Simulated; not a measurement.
# HgS (Fm-3m): notebook

Runs on HgS. Level: LDA. Tasks: band structure, single point, equation of state.

All numbers are computed with an electronic-structure code; they aren't measurements. Logs are shortened: lines on timing, memory, paths and dates and some standing lists are left out, and cuts for length are marked.

### Step 1. Starting point

It takes space group Fm-3m (No. 225, cubic). Conventional cell: a = 5.582 Å, b = 5.582 Å, c = 5.582 Å, α = 90.00°, β = 90.00°, γ = 90.00°. Hg (site symmetry m-3m) is surrounded by 6 S at 2.79 Å. S (site symmetry m-3m) is surrounded by 6 Hg at 2.79 Å.

Measurements of this composition are mostly on another form, of space group No. 152.

### Step 2. Band structure, LDA

input.yaml reads:

```yaml
crystal:
  lattice:
    - [0.0, 2.790765, 2.790765]
    - [2.790765, 0.0, 2.790765]
    - [2.790765, 2.790765, 0.0]
  atoms:
    - { symbol: Hg, position: [0.0, 0.0, 0.0] }
    - { symbol: S, position: [0.5, 0.5, 0.5] }
hamiltonian:
  xc: lda
  pseudopotentials: { kind: paw }
kpoints:
  mp_grid: { grid: [8, 8, 8] }
  band_path:
    path:
      - [[0.0, 0.0, 0.0], [0.5, 0.0, 0.5], [0.5, 0.25, 0.75], [0.375, 0.375, 0.75], [0.0, 0.0, 0.0], [0.5, 0.5, 0.5], [0.625, 0.25, 0.625], [0.5, 0.25, 0.75], [0.5, 0.5, 0.5], [0.375, 0.375, 0.75]]
      - [[0.625, 0.25, 0.625], [0.5, 0.0, 0.5]]
    npoints: 14
scf:
  occupations: { method: fermi_dirac, width: 0.05 }
  n_extra_bands: 6
output:
  forces: true
  stress: true
  eigenvalues: true
  fatbands: true
```

Potentials or basis: built-in PAW.

On the command line:

```sh
$ dft run input.yaml --threads 2 --pin off --max-ram 5632MiB --backend cpu --events-out ev --progress --plain --runs-dir out
```

Output:

```text
Warning: RAYON_NUM_THREADS=2 ignored (pool sized by the plan → 2); use --threads N
scf.n_extra_bands = 6 over 13 filled bands (N_el = 26.0): the run solves 19 bands
Engine: dft, aarch64-unknown-linux-gnu
Pseudopotentials: kind: paw
Pseudopotential: Hg, paw, valence charge 20, recommended cutoff 420 eV (normal), Hg.paw
Pseudopotential: S, paw, valence charge 6, recommended cutoff 420 eV (normal), S.paw
Functional definition: SPW92
  exchange = slater_x
  correlation = pw_c
Crystal: 2 atoms, lattice volume = 43.471 Å³
Basis set: ecut = 420 eV, 869 PW (Γ)
Bands: 19, of which v1, the nominal top of the filled ones, is band 13 counted from 1 (12 counted from 0)
Symmetry: 48 space group operations
Space group: Fm-3m (ITA 225), of the structure as read, at distance tolerance 3.5e-5 Å
k-points: 29 of 512
Non-local potential: Hg, projectors of the file, l = 0: 3, l = 1: 2, l = 2: 2, l = 3: 1
Non-local potential: S, projectors of the file, l = 0: 2, l = 1: 2, l = 2: 2
PAW form: soft (Blöchl's): semilocal exchange-correlation on the pseudo side does not see the compensation charge
PAW frozen core: Hg, regenerated for the run's functional, and the local potential with it (the file was generated under x = pbe(κ = 0.804, μ = 0.2195149727645171), c = pbe(β = 0.06672455060314922))
PAW frozen core: S, regenerated for the run's functional, and the local potential with it (the file was generated under x = pbe(κ = 0.804, μ = 0.2195149727645171), c = pbe(β = 0.06672455060314922))
PAW one-centre angular grid: Hg, 590 points (default); XC on 64 Gauss nodes
PAW one-centre angular grid: S, 110 points (default); XC on 64 Gauss nodes
Initial density: superposition of atomic densities (neutral atoms: chi_scale 0, normalization atom), corrected by the library's trained network
Initial wavefunctions: pseudopotential atomic-orbital guess
Functional: x = slater, c = lda
SCF iter   1: F=—  HF=-14392.038028 eV  |F-HF|=—  |Δ(HF+E_count)|=         —  Δρ=7.85e-3  dr2=2.79e-2  ethr=1.77e-3  ⟨swp⟩=5.1  Hψ=2601  notcnv=0  defer=1
preconditioner: auto → Kerker (q_TF=auto, 2.504 Å⁻¹)  [metal: Δε(μ)=0.066 eV  Ē_g=13.074 eV  σ=0.050 eV  W_gap=0.32  n_scr=14 (ndim 8)  ℏωp=23.9 eV  f_vac=0.009  D(μ)=1.23/eV (n_scr^D=14)]
SCF iter   2: F=—  HF=-14392.032162 eV  |F-HF|=—  |Δ(HF+E_count)|=   5.87e-3  Δρ=4.35e-3  dr2=8.87e-3  ethr=1.07e-4  ⟨swp⟩=1.0  Hψ=783  notcnv=0  defer=22
SCF iter   3: F=—  HF=-14392.029468 eV  |F-HF|=—  |Δ(HF+E_count)|=   2.69e-3  Δρ=6.43e-4  dr2=1.48e-4  ethr=3.41e-5  ⟨swp⟩=2.0  Hψ=595  notcnv=0  defer=23
SCF iter   4: F=—  HF=-14392.029480 eV  |F-HF|=—  |Δ(HF+E_count)|=   1.28e-5  Δρ=1.58e-4  dr2=1.13e-5  ethr=5.71e-7  ⟨swp⟩=2.3  Hψ=714  notcnv=0  defer=22
SCF iter   5: F=—  HF=-14392.029488 eV  |F-HF|=—  |Δ(HF+E_count)|=   7.84e-6  Δρ=4.56e-5  dr2=1.23e-6  ethr=4.35e-8  ⟨swp⟩=2.1  Hψ=771  notcnv=0  defer=22
SCF iter   6: F=-14392.029489 eV  HF=-14392.029488 eV  |F-HF|=1.29e-8  |Δ(HF+E_count)|=   2.74e-7  Δρ=1.36e-5  dr2=6.74e-8  ethr=3.85e-10  ⟨swp⟩=7.1  Hψ=2667  notcnv=0
SCF 1 converged in 6 iterations: F = -14392.029489 eV  dr2 = 6.74e-8
NSCF: frozen V_eff on 142 k-points
SCF converged after 6 iterations
Free energy (F): -14392.029489 eV
Harris-Foulkes:  -14392.029488 eV  (|F-HF|=1.29e-8)
Internal energy: -14392.020475 eV  (E = F + TS)
E sigma→0 (E₀):  -14392.024982 eV
Entropy (-TS):   -0.009013 eV (-4.507 meV/atom)
Fermi energy:    9.972015 eV
--- Per-component energies (eV) ---
  E_band       = -446.494776
  E_kinetic    = 707.354026
  E_local      = -3051.153917  (includes V_loc(G=0)·N_el)
  E_nonlocal   = 111.287641
  E_hartree    = 1292.829409
  E_xc         = -313.389752
  E_vxc        = -347.374198  (∫ρ·V_xc dr)
  E_paw        = -10223.729038  (= ΣΔE_a)
  E_vpaw       = -452.267837  (= ΣTr[D̂ρ^β])
  E_aug_tail   = 0.000852  (compensation charges beyond the density's cutoff)
  E_ewald      = -2915.948986
  E_core_change = 0.729290  (= ΣΔE_core)
  E_smearing   = -0.009013  (= −TS)
  E_closure    = -0.000000  (closes the sum)
  Σ components = -14392.029489   (vs F -14392.029489, Δ=0.00e0)
--- Forces (eV/Å), atoms counted from 1 ---
  atom   1  Hg     0.00000000    -0.00000000     0.00000000
  atom   2  S      0.00000000    -0.00000000    -0.00000000
  max |Σ_I F_I| component: 6.15e-30 eV/Å
--- Stress (GPa, compression-positive) ---
       -7.148696      -0.000000      -0.000000
       -0.000000      -7.148696      -0.000000
       -0.000000       0.000000      -7.148696
  P = ⅓ Tr σ = -7.1487 GPa (-71.487 kbar)
--- Band table (eV; the first three rows and the last of 29) ---
  k-point 0: bands = ["-104.3329", "-52.6388", "-52.6388", "-52.6388", "-3.1796", "3.7819", "3.7819", "3.7833", "3.7833", "3.7833", "8.7244", "8.7244", "8.7244", "8.8926", "19.4293", "19.4293", "19.4293", "20.4836", "20.6836"]
  k-point 1: bands = ["-104.3329", "-52.6391", "-52.6389", "-52.6389", "-3.0450", "3.6861", "3.6861", "3.7432", "3.8293", "3.8293", "7.1755", "8.9125", "8.9125", "10.5033", "17.7343", "18.7203", "18.7203", "20.2023", "20.2023"]
  k-point 2: bands = ["-104.3328", "-52.6397", "-52.6390", "-52.6390", "-2.6830", "3.4746", "3.4746", "3.5506", "3.9438", "3.9438", "5.8872", "9.3715", "9.3715", "11.9781", "15.8681", "17.1181", "17.1181", "20.2262", "20.6685"]
  k-point 28: bands = ["-104.3328", "-52.6400", "-52.6400", "-52.6395", "-2.0809", "3.4030", "3.7163", "3.7163", "4.2217", "4.6047", "6.2699", "6.7041", "6.7041", "12.0353", "16.0918", "17.1625", "17.1625", "22.1893", "22.1893"]
```

bands.tsv:

```text
# k_distance	band_0	band_1	band_2	band_3	band_4	band_5	band_6	band_7	band_8	band_9	band_10	band_11	band_12	band_13	band_14	band_15	band_16	band_17	band_18
# fermi_ev = 9.972015
# lock_threshold_ev = 1e-12
[... 157 lines left out ...]
7.169299	-114.304843	-62.612440	-62.611552	-62.611541	-12.201386	-6.446447	-6.028100	-5.761635	-5.751756	-5.191658	-4.371077	-2.659854	-2.459825	-1.636704	6.557435	8.724595	10.229531	10.275028	13.675819
7.197728	-114.304842	-62.612444	-62.611546	-62.611543	-12.204068	-6.447550	-6.020031	-5.753395	-5.750891	-5.186029	-4.385991	-2.536599	-2.477982	-1.771716	6.557099	8.744279	10.279394	10.290878	13.718997
7.226156	-114.304842	-62.612446	-62.611544	-62.611544	-12.204967	-6.447928	-6.017316	-5.750602	-5.750602	-5.184163	-4.391011	-2.484064	-2.484064	-1.828153	6.556941	8.750894	10.296302	10.296302	13.733735
```

Run time: 2.9 s. Hardware: 2 threads of Arm Neoverse V1, shared host; peak memory 0.3 GiB.

What came out:

```yaml
Free_energy: -14392.0295 eV
Pressure: -7.1 GPa
Band_gap_on_the_k_mesh: none (metal or under the smearing width)
```

Levels at the corners of the path, in eV from the Fermi level:
```tsv
point	band 11	band 12	band 13	band 14	band 15	band 16
Γ	-1.25	-1.25	-1.25	-1.08	9.46	9.46
X	-4.39	-2.48	-2.48	-1.83	6.56	8.75
W	-3.70	-3.27	-3.27	2.06	6.12	7.19
K	-4.13	-3.65	-1.50	0.70	6.22	7.80
Γ	-1.25	-1.25	-1.25	-1.08	9.46	9.46
L	-4.89	0.11	0.11	2.97	4.58	5.44
U	-4.13	-3.65	-1.50	0.70	6.22	7.80
W	-3.70	-3.27	-3.27	2.06	6.12	7.19
L	-4.89	0.11	0.11	2.97	4.58	5.44
K	-4.13	-3.65	-1.50	0.70	6.22	7.80
U	-4.13	-3.65	-1.50	0.70	6.22	7.80
X	-4.39	-2.48	-2.48	-1.83	6.56	8.75
```

Caveat: spin-orbit coupling is left out, which moves the levels of the heavy elements; the PAW data sets come from PBE, with cores solved anew for the run's functional, which leaves a small shift of forces and pressure.

### Step 3. Single point, LDA, 20.43 Å³/atom (volume scaled by 0.94)

input.yaml reads:

```yaml
crystal:
  lattice:
    - [0.0, 2.7337946267, 2.7337946267]
    - [2.7337946267, 0.0, 2.7337946267]
    - [2.7337946267, 2.7337946267, 0.0]
  atoms:
    - { symbol: Hg, position: [0.0, 0.0, 0.0] }
    - { symbol: S, position: [0.5, 0.5, 0.5] }
hamiltonian:
  xc: lda
  pseudopotentials: { kind: paw }
kpoints:
  mp_grid: { grid: [8, 8, 8] }
scf:
  occupations: { method: fermi_dirac, width: 0.05 }
output:
  forces: true
  stress: true
  eigenvalues: true
```

Potentials or basis: built-in PAW.

On the command line:

```sh
$ dft run input.yaml --threads 2 --pin off --max-ram 5632MiB --backend cpu --events-out ev --progress --plain --runs-dir out
```

Wall time 1.1 s (2 threads of Arm Neoverse V1, shared host); peak memory 0.28 GiB.

The run converged. Its results:

```
Free energy            : -14392.1161 eV
Pressure               : -3.2 GPa
Band gap on the k mesh : none (metal or under the smearing width)
```

Caveat: the PAW data sets come from PBE, with cores solved anew for the run's functional, which leaves a small shift of forces and pressure.

### Step 4. Single point, LDA, 20.87 Å³/atom (volume scaled by 0.96)

input.yaml: that of step 3 with these lines changed.

```diff
@@ -2,5 +2,5 @@
   lattice:
-    - [0.0, 2.7337946267, 2.7337946267]
-    - [2.7337946267, 0.0, 2.7337946267]
-    - [2.7337946267, 2.7337946267, 0.0]
+    - [0.0, 2.7530473358, 2.7530473358]
+    - [2.7530473358, 0.0, 2.7530473358]
+    - [2.7530473358, 2.7530473358, 0.0]
   atoms:
```

On the command line:

```sh
$ dft run input.yaml --threads 2 --pin off --max-ram 5632MiB --backend cpu --events-out ev --progress --plain --runs-dir out
```

Run time: 1 s. Hardware: 2 threads of Arm Neoverse V1, shared host; peak memory 0.29 GiB.

It converged, with:

```yaml
Free_energy: -14392.0945 eV
Pressure: -4.7 GPa
Band_gap_on_the_k_mesh: none (metal or under the smearing width)
```

Caveat: the PAW data sets come from PBE, with cores solved anew for the run's functional, which leaves a small shift of forces and pressure.

### Step 5. Single point, LDA, 21.30 Å³/atom (volume scaled by 0.98)

input.yaml: that of step 4 with these lines changed.

```diff
@@ -2,5 +2,5 @@
   lattice:
-    - [0.0, 2.7530473358, 2.7530473358]
-    - [2.7530473358, 0.0, 2.7530473358]
-    - [2.7530473358, 2.7530473358, 0.0]
+    - [0.0, 2.7720344692, 2.7720344692]
+    - [2.7720344692, 0.0, 2.7720344692]
+    - [2.7720344692, 2.7720344692, 0.0]
   atoms:
```

On the command line:

```sh
$ dft run input.yaml --threads 2 --pin off --max-ram 5632MiB --backend cpu --events-out ev --progress --plain --runs-dir out
```

It took 0.84 s on 2 threads of Arm Neoverse V1, shared host; peak memory 0.28 GiB.

It converged, with:

```
Free energy            : -14392.0653 eV
Pressure               : -6.0 GPa
Band gap on the k mesh : none (metal or under the smearing width)
```

Caveat: the PAW data sets come from PBE, with cores solved anew for the run's functional, which leaves a small shift of forces and pressure.

### Step 6. Single point, LDA, 21.74 Å³/atom

input.yaml: that of step 5 with these lines changed.

```diff
@@ -2,5 +2,5 @@
   lattice:
-    - [0.0, 2.7720344692, 2.7720344692]
-    - [2.7720344692, 0.0, 2.7720344692]
-    - [2.7720344692, 2.7720344692, 0.0]
+    - [0.0, 2.790765, 2.790765]
+    - [2.790765, 0.0, 2.790765]
+    - [2.790765, 2.790765, 0.0]
   atoms:
@@ -19 +19,5 @@
   eigenvalues: true
+  write_density: true
+  write_potential: true
+  elf: true
+  volumetric_format: npy
```

Potentials or basis: built-in PAW.

On the command line:

```sh
$ dft run input.yaml --threads 2 --pin off --max-ram 5632MiB --backend cpu --events-out ev --progress --plain --runs-dir out
```

It took 1.2 s on 2 threads of Arm Neoverse V1, shared host; peak memory 0.29 GiB.

The run converged. Its results:

```yaml
Free_energy: -14392.0295 eV
Pressure: -7.1 GPa
Band_gap_on_the_k_mesh: none (metal or under the smearing width)
```

Caveat: the PAW data sets come from PBE, with cores solved anew for the run's functional, which leaves a small shift of forces and pressure.

### Step 7. Single point, LDA, 22.17 Å³/atom (volume scaled by 1.02)

input.yaml: that of step 6 with these lines changed.

```diff
@@ -2,5 +2,5 @@
   lattice:
-    - [0.0, 2.790765, 2.790765]
-    - [2.790765, 0.0, 2.790765]
-    - [2.790765, 2.790765, 0.0]
+    - [0.0, 2.809247426, 2.809247426]
+    - [2.809247426, 0.0, 2.809247426]
+    - [2.809247426, 2.809247426, 0.0]
   atoms:
```

On the command line:

```sh
$ dft run input.yaml --threads 2 --pin off --max-ram 5632MiB --backend cpu --events-out ev --progress --plain --runs-dir out
```

It took 1.2 s on 2 threads of Arm Neoverse V1, shared host; peak memory 0.29 GiB.

Results (log left out):

```
Free energy            : -14391.9880 eV
Pressure               : -8.1 GPa
Band gap on the k mesh : none (metal or under the smearing width)
```

Caveat: the PAW data sets come from PBE, with cores solved anew for the run's functional, which leaves a small shift of forces and pressure.

### Step 8. Single point, LDA, 22.60 Å³/atom (volume scaled by 1.04)

input.yaml: that of step 7 with these lines changed.

```diff
@@ -2,5 +2,5 @@
   lattice:
-    - [0.0, 2.809247426, 2.809247426]
-    - [2.809247426, 0.0, 2.809247426]
-    - [2.809247426, 2.809247426, 0.0]
+    - [0.0, 2.8274898036, 2.8274898036]
+    - [2.8274898036, 0.0, 2.8274898036]
+    - [2.8274898036, 2.8274898036, 0.0]
   atoms:
```

On the command line:

```sh
$ dft run input.yaml --threads 2 --pin off --max-ram 5632MiB --backend cpu --events-out ev --progress --plain --runs-dir out
```

Run time: 1.3 s. Hardware: 2 threads of Arm Neoverse V1, shared host; peak memory 0.29 GiB.

The run converged. Its results:

```yaml
Free_energy: -14391.9415 eV
Pressure: -9.0 GPa
Band_gap_on_the_k_mesh: none (metal or under the smearing width)
```

Caveat: the PAW data sets come from PBE, with cores solved anew for the run's functional, which leaves a small shift of forces and pressure.

### Step 9. Single point, LDA, 23.04 Å³/atom (volume scaled by 1.06)

input.yaml: that of step 8 with these lines changed.

```diff
@@ -2,5 +2,5 @@
   lattice:
-    - [0.0, 2.8274898036, 2.8274898036]
-    - [2.8274898036, 0.0, 2.8274898036]
-    - [2.8274898036, 2.8274898036, 0.0]
+    - [0.0, 2.8454997784, 2.8454997784]
+    - [2.8454997784, 0.0, 2.8454997784]
+    - [2.8454997784, 2.8454997784, 0.0]
   atoms:
```

Potentials or basis: built-in PAW.

On the command line:

```sh
$ dft run input.yaml --threads 2 --pin off --max-ram 5632MiB --backend cpu --events-out ev --progress --plain --runs-dir out
```

It took 1.3 s on 2 threads of Arm Neoverse V1, shared host; peak memory 0.29 GiB.

Results (log left out):

| Item | Value |
| --- | --- |
| Free energy | -14391.8907 eV |
| Pressure | -9.7 GPa |
| Band gap on the k mesh | none (metal or under the smearing width) |

Caveat: the PAW data sets come from PBE, with cores solved anew for the run's functional, which leaves a small shift of forces and pressure.

### Step 10. Equation of state, LDA

Potentials or basis: built-in PAW.

No new run: the results of the series are fitted here.

What came out:

- Equilibrium volume: 19.66 Å³/atom (rough: see the caveat)
- Bulk modulus: 92 GPa (rough)

Energy against volume, from the lowest point:
| volume (Å³/atom) | energy (meV/atom) |
| --- | --- |
| 20.431 | 0.00 |
| 20.866 | 10.82 |
| 21.301 | 25.41 |
| 21.736 | 43.31 |
| 22.170 | 64.08 |
| 22.605 | 87.33 |
| 23.040 | 112.73 |

Caveat: the minimum lies near or beyond the end of the volumes run. The run has no spin-orbit coupling, so splittings on Hg are missing.
